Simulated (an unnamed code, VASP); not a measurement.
# Ti2C in VASP and in the unnamed code

File INCAR:

```
  ALGO = Normal
  EDIFF = 1E-6
  EDIFFG = -0.01
  ENCUT = 600
  GGA = PS
  IBRION = 2
  ISIF = 3
  ISMEAR = -1
  LASPH = True
  LCHARG = False
  LDAU = True
  LDAUJ = 0 0
  LDAUL = 2 -1
  LDAUPRINT = 1
  LDAUTYPE = 2
  LDAUU = 5 0
  LMAXMIX = 4
  LREAL = False
  LWAVE = False
  NELM = 100
  NSW = 40
  PREC = Accurate
  SIGMA = 0.05
```

The input KPOINTS:

```
k-points
0
Gamma
  10 10 10
```

Contents of POSCAR:

```
Ti2C
1.0
    1.5406981810      0.8895225095      4.8137698526
   -1.5406981810      0.8895225095      4.8137698526
    0.0000000000     -1.7790450191      4.8137698526
Ti C
2 1
Direct
    0.7545021700      0.7545021700      0.7545021700
    0.2454978300      0.2454978300      0.2454978300
    0.5000000000      0.5000000000      0.5000000000
```

input.yaml

```yaml
crystal:
  lattice:
    - [1.540698181, 0.8895225095, 4.8137698526]
    - [-1.540698181, 0.8895225095, 4.8137698526]
    - [0.0, -1.7790450191, 4.8137698526]
  atoms:
    - { symbol: Ti, position: [0.75450217, 0.75450217, 0.75450217] }
    - { symbol: Ti, position: [0.24549783, 0.24549783, 0.24549783] }
    - { symbol: C, position: [0.5, 0.5, 0.5] }
hamiltonian:
  xc: pbesol
  pseudopotentials: { kind: paw }
  hubbard: { sites: [{ species: Ti, l: d, u_eff: 5.0 }] }
kpoints:
  mp_grid: { grid: [10, 10, 10] }
scf:
  occupations: { method: fermi_dirac, width: 0.05 }
output:
  forces: true
  stress: true
  eigenvalues: true
  write_density: true
  write_potential: true
  elf: true
  volumetric_format: npy
relax:
  f_tol: 0.01
  max_steps: 40
  cell: { stress_tol: 0.05 }
```

The cell comes from a database or a generator and needn't be the stable form of this composition.

Alike in both runs: task relaxation of cell and atoms; functional PBEsol; k mesh 10 × 10 × 10; occupations fermi-dirac, width 0.05 eV; no spin polarisation; Hubbard terms Ti d U = 5 eV.

|  | VASP | unnamed code |
| --- | --- | --- |
| version | VASP 6.6.1 | unnamed code |
| potentials or method | VASP PAW PBE potentials, release 64 (Ti_sv, C) | unnamed-code PAW |
| plane-wave cutoff (eV) | 600 | 420 |
| valence electrons in the cell | 28 | 28 |

```csv
,VASP,unnamed code,unnamed code less VASP
"gap on the k mesh at the Fermi level, each at its own relaxed structure (eV)",none,none,-
relaxed volume (Å³/atom),13.66,13.34,-0.321
relaxed cell length with the largest relative difference (Å),5.191,5.186,-0.0049
energy change over the relaxation (meV/atom),-11,-1,+9.9
```

The programs project onto different local orbitals, so the same U acts differently. A gap of «none» marks a metal or a gap that the smearing closes.

Caveats: U without spin polarisation on a metal has little footing; the U is typed as a test and isn't derived for this compound; the PAW data sets were made with another functional, which shifts forces and pressure a little (VASP); the plane-wave basis is chosen anew once the cell has moved, so the energies of steps on either side of that aren't comparable (unnamed code); the PAW data sets come from PBE, with cores solved anew for the run's functional, which leaves a small shift of forces and pressure (unnamed code).

Time and hardware:

|  | VASP | unnamed code |
| --- | --- | --- |
| wall time | not given | 29 s |
| run on | 1 core | 2 threads |
| processor | Intel Xeon Platinum 8559C (Emerald Rapids) | Arm Neoverse V1 |
| launch command | `mpirun -np 1 vasp_std > vasp.out` | `dft run input.yaml --threads 2 --pin off --max-ram 5632MiB --backend cpu --events-out ev --progress --plain --runs-dir out` |

Each time is that of a single run on a host shared with other jobs, which can slow it. The unnamed code's time covers its whole relaxation, of 7 steps. The unnamed code was a development build.
